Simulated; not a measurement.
Crystal: HgS.

```
Hg S
1.0
     0.00000    2.92585    2.92585
     2.92585    0.00000    2.92585
     2.92585    2.92585    0.00000
Hg S
1 1
Direct
  0.00000 0.00000 0.00000
  0.75000 0.75000 0.75000
```

Measurements of this composition are mostly on another form, of space group No. 152.

```yaml
Program: an electronic-structure code
Task: relaxation of cell and atoms
Functional: revPBE
Dispersion: D4
Potentials_or_basis: built-in PAW
Cutoff: "420 eV (not typed: the program's choice for these potentials)"
k_mesh: 8 × 8 × 8
Occupations: fermi-dirac, width 0.05 eV
Spin: no spin polarisation
```

At the start: volume 25.05 Å³/atom.

Q: How do energy, volume and symmetry change on relaxing?

A: It ends after 3 steps and the volume is 25.78 Å³/atom (+2.9 %); space group F-43m (No. 216, to 0.05 Å).

The path:
| step | energy change (eV) | largest force (eV/Å) | volume (Å³) |
| --- | --- | --- | --- |
| 1 | 0.0000 | 0.0000 | 50.09 |
| 2 | -0.0078 | 0.0000 | 51.56 |
| 3 | -0.0080 | 0.0000 | 51.56 |

Final structure:
```
Hg S
1.0
     0.00000    2.95421    2.95421
     2.95421    0.00000    2.95421
     2.95421    2.95421    0.00000
Hg S
1 1
Direct
  0.00000 0.00000 0.00000
  0.75000 0.75000 0.75000
```

Caveat: the plane-wave basis is chosen anew once the cell has moved, so the energies of steps on either side of that aren't comparable; pairwise dispersion overbinds metals, which lowers pressure and volume; the PAW data sets come from PBE, with cores solved anew for the run's functional, which leaves a small shift of forces and pressure.

The revPBE+D4 cell relaxation behind this (2 atoms in its input) took 9.4 s of wall time on 2 threads of Intel Xeon at 2.5 GHz (Skylake/Cascade Lake), with a peak memory of 0.37 GiB. Launch command: `dft run input.yaml --threads 2 --pin off --max-ram 5632MiB --backend cpu --events-out ev --progress --plain --runs-dir out`. The host was shared, so the time is rough. The program was a development build.
